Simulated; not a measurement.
## SnSe: pressure against volume scale

All results are calculated. Periodic Kohn-Sham DFT of a crystal at fixed atoms, scaled to volume_scale times the given cell; pressure positive in compression, energy less spherical unpolarised free atoms, largest_vzz the field gradient of largest size among the nuclei.

The cell before it is scaled or strained (space group Fm-3m, No. 225):
```
cell vectors (Å)
   0.0000     3.0100     3.0100
   3.0100     0.0000     3.0100
   3.0100     3.0100     0.0000
atoms (fractions of the cell vectors)
Sn  0.00000  0.00000  0.00000
Se  0.50000  0.50000  0.50000
```

Settings of every row: method all-electron PAW; functional PBE; relativity scalar; k mesh 9x9x9; filling fermi-dirac; smearing width 0.02 eV; nucleus gaussian.

Atom start moment: 0 on all atoms.

| row | volume scale | V (Å³/atom) | pressure (GPa) |
| --- | --- | --- | --- |
| 1 | 0.94 | 25.635 | 4.755 |
| 2 | 0.98 | 26.725 | 2.14 |
| 3 | 0.99 | 26.998 | ? |
| 4 | 1.01 | 27.544 | 0.509 |
| 5 | 1.02 | 27.816 | 0.02 |
| 6 | 1.06 | 28.907 | -1.7 |

Question: what pressure should row 3 give?

Worked fit of pressure. Take u = (V_r/V)^(2/3) − 1 with V_r = 27.544 Å³ an atom, which is twice the finite (Eulerian) strain; such expansions in the strain, on which the Birch-Murnaghan equation of state is built, carry the rest volume and the bulk modulus. The shown rows have u = 0.04905, 0.02033, 0, -0.00653, -0.03169. Least squares give pressure = 0.5069 + 76.265 × u + 210.36 × u² GPa; a straight line predicts inner rows, each left out in turn, worse (root mean square 0.16 against 0.005 GPa). The rows lie off it by 0.001, -0.004, 0.002, 0.002, -0.001. The pressure vanishes at u = -0.0068, or V = 27.83 Å³ an atom, and there the bulk modulus at fixed shape and fractions is B = −V dP/dV = (2/3)(1 + u) dP/du = 48.6 GPa. The withheld row has u = 0.01344, so the fit gives 0.5069 + 76.265 × (0.01344) + 210.36 × (0.01344)² = 1.570 GPa.

The calculation gave 1.568 GPa. The fit lies 0.002 GPa (0.031 % of the column's range) above it; its largest miss of a shown row is 0.004 GPa.

Timing: 6 timed runs behind this (inputs of 2 atoms) took 3.6 to 3.7 s of wall time each (median 3.7 s), on one thread of Intel Xeon Platinum 8488C (Sapphire Rapids). Launch command: `dft run input.yaml --threads 1 --pin off --max-ram 3072MiB --backend cpu --events-out ev --progress --plain --runs-dir out`. The hosts were shared with other jobs. The program was a development build.
